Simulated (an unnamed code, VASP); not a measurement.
MgO2 in VASP and in the unnamed code

The input INCAR:

```
SYSTEM = MgO2
PREC     = Accurate       ! precision mode
ENCUT    = 600            ! plane-wave cutoff, eV
EDIFF    = 1E-6           ! SCF threshold, eV
ISMEAR   = -1             ! smearing method
SIGMA    = 0.05           ! smearing width, eV
LREAL    = .False.        ! projectors in reciprocal space
LASPH    = .True.         ! aspherical terms in the spheres
NELM     = 100            ! most SCF steps
ALGO     = Normal         ! electronic algorithm
ISIF     = 3              ! what is computed and relaxed
LWAVE    = .False.        ! write WAVECAR
LCHARG   = .False.        ! write CHGCAR
GGA      = B5             ! functional
ALDAX    = 1.0          
AGGAX    = 1.0          
AGGAC    = 1.0          
ALDAC    = 0.0          
IVDW     = 13             ! dispersion correction
VDW_S6   = 1.0          
VDW_S8   = 2.34076671   
VDW_A1   = 0.44488865   
VDW_A2   = 4.0933009    
IBRION   = 2              ! ionic algorithm
NSW      = 40             ! ionic steps
EDIFFG   = -0.02          ! ionic threshold
```

The input KPOINTS:

```
Automatic mesh
0
Gamma
  6 6 6
  0 0 0
```

The input POSCAR:

```
MgO2
1.0
    4.8286124700      0.0000000000      0.0000000000
    0.0000000000      4.8286124700      0.0000000000
    0.0000000000      0.0000000000      4.8286124700
Mg O
4 8
Direct
    0.0000000000      0.0000000000      0.0000000000
    0.5000000000      0.0000000000      0.5000000000
    0.5000000000      0.5000000000      0.0000000000
    0.0000000000      0.5000000000      0.5000000000
    0.5894244400      0.9105755600      0.0894244400
    0.9105755600      0.0894244400      0.5894244400
    0.0894244400      0.5894244400      0.9105755600
    0.4105755600      0.4105755600      0.4105755600
    0.5894244400      0.5894244400      0.5894244400
    0.9105755600      0.4105755600      0.0894244400
    0.0894244400      0.9105755600      0.4105755600
    0.4105755600      0.0894244400      0.9105755600
```

Contents of input.yaml:

```yaml
crystal:
  lattice:
    - [4.82861247, 0.0, 0.0]
    - [0.0, 4.82861247, 0.0]
    - [0.0, 0.0, 4.82861247]
  atoms:
    - { symbol: Mg, position: [0.0, 0.0, 0.0] }
    - { symbol: Mg, position: [0.5, 0.0, 0.5] }
    - { symbol: Mg, position: [0.5, 0.5, 0.0] }
    - { symbol: Mg, position: [0.0, 0.5, 0.5] }
    - { symbol: O, position: [0.58942444, 0.91057556, 0.08942444] }
    - { symbol: O, position: [0.91057556, 0.08942444, 0.58942444] }
    - { symbol: O, position: [0.08942444, 0.58942444, 0.91057556] }
    - { symbol: O, position: [0.41057556, 0.41057556, 0.41057556] }
    - { symbol: O, position: [0.58942444, 0.58942444, 0.58942444] }
    - { symbol: O, position: [0.91057556, 0.41057556, 0.08942444] }
    - { symbol: O, position: [0.08942444, 0.91057556, 0.41057556] }
    - { symbol: O, position: [0.41057556, 0.08942444, 0.91057556] }
hamiltonian:
  xc: blyp
  pseudopotentials: { kind: paw }
  dispersion: d4
kpoints:
  mp_grid: { grid: [6, 6, 6] }
scf:
  occupations: { method: fermi_dirac, width: 0.05 }
output:
  forces: true
  stress: true
  write_density: true
  write_potential: true
  elf: true
  volumetric_format: npy
relax:
  f_tol: 0.01
  max_steps: 40
  cell: { stress_tol: 0.05 }
```

The cell is a database's computed one.

Alike in both runs: task relaxation of cell and atoms; functional BLYP; dispersion D4; k mesh 6 × 6 × 6; occupations fermi-dirac, width 0.05 eV; no spin polarisation.

|  | VASP | unnamed code |
| --- | --- | --- |
| version | VASP 6.6.1 | unnamed code |
| potentials or method | VASP PAW PBE potentials, release 64 (Mg, O) | unnamed-code PAW |
| plane-wave cutoff (eV) | 600 | 420 |
| valence electrons in the cell | 56 | 88 |

|  | VASP | unnamed code | unnamed code less VASP |
| --- | --- | --- | --- |
| gap on the k mesh at the Fermi level, each at its own relaxed structure (eV) | 3.75 | 3.85 | +0.095 |
| relaxed volume (Å³/atom) | 9.60 | 9.62 | +0.024 |
| relaxed cell length with the largest relative difference (Å) | 4.866 | 4.870 | +0.0040 |
| energy change over the relaxation (meV/atom) | -5 | -4 | +1.0 |

The two sets of potentials don't hold the same shells in valence.

Caveats: the PAW data sets were made with another functional, which shifts forces and pressure a little (VASP); the plane-wave basis is chosen anew once the cell has moved, so the energies of steps on either side of that aren't comparable (unnamed code); the pressure holds a Pulay correction of +1.0 GPa for the finite cutoff (unnamed code); the PAW data sets come from PBE, with cores solved anew for the run's functional, which leaves a small shift of forces and pressure (unnamed code). A hybrid or GW would open this gap; BLYP tends to underestimate it. A k mesh can miss the band edges.

Time and hardware:

|  | VASP | unnamed code |
| --- | --- | --- |
| wall time | not given | 20 s |
| run on | 1 core | 4 threads |
| processor | Intel Xeon Platinum 8259CL (Skylake/Cascade Lake) | Arm Neoverse V2 |
| launch command | `mpirun -np 1 vasp_std > vasp.out` | `dft run input.yaml --threads 4 --pin off --max-ram 11264MiB --backend cpu --events-out ev --progress --plain --runs-dir out` |

Each run was timed once on a host shared with other jobs, which can slow it. The unnamed code's time covers its whole relaxation, of 7 steps. The unnamed code was a development build. These times show the scale of the cost.
